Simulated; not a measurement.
SrCl2: stiffness from a series of strains

```yaml
crystal:
  lattice:
    - [0.00000, 3.48550, 3.48550]
    - [3.48550, 0.00000, 3.48550]
    - [3.48550, 3.48550, 0.00000]
  atoms:
    - { symbol: Sr, position: [0.00000, 0.00000, 0.00000] }
    - { symbol: Cl, position: [0.25000, 0.25000, 0.25000] }
    - { symbol: Cl, position: [0.75000, 0.75000, 0.75000] }
```

Atoms are numbered in the order listed.

The geometry is COD entry 1541509, unchecked; take it as a test cell.

These are results of DFT, LDA, all-electron LAPW, scalar-relativistic, not measurements.

Sampling and basis: a Γ-centred 8×8×8 k mesh, Fermi–Dirac smearing of 0.01 eV, basis error target 1 meV/atom, no spin polarisation.

The strain is applied along the Cartesian axes of the cell as listed (the other components stay zero). Fractional coordinates are held (clamped ions).

σ is the change of stress from the unstrained cell, whose pressure is -2.77 GPa (positive in compression); in σ tension is positive, so slopes are stress–strain coefficients at that pressure.

Only quantities that a quadratic follows smoothly over the whole series are listed; rougher ones are left out.

```
εxx = εyy  σzz (GPa)  σxx (GPa)
  -0.0200      -0.67      -1.75
  -0.0100      -0.31      -0.83
   0.0000       0.00       0.00
   0.0200       0.48       1.42
```

Task: Fit the series and read off the stiffness at zero strain.

Result: Least-squares fits y = p0 + p1 x + p2 x² to the rows give σzz (GPa): p1 = 28.7, p2 = -240; σxx (GPa): p1 = 79.2, p2 = -420. So 2 C12 = 29 GPa and C11 + C12 = 79 GPa.

Task: One run, at εxx = εyy = 0.0100, is withheld. Predict its row.

Result: The fits give 0.26, 0.75; the run gave 0.26, 0.75.

Time and hardware: 5 timed runs behind this (inputs of 3 atoms) took 21 to 24 s of wall time each (median 23 s), on one thread of Arm Neoverse V1. Launch command: `dft run input.yaml --threads 1 --pin off --max-ram 4096MiB --backend cpu --events-out ev --progress --plain --runs-dir out`. The hosts were shared, so the times are rough. The program was a development build.
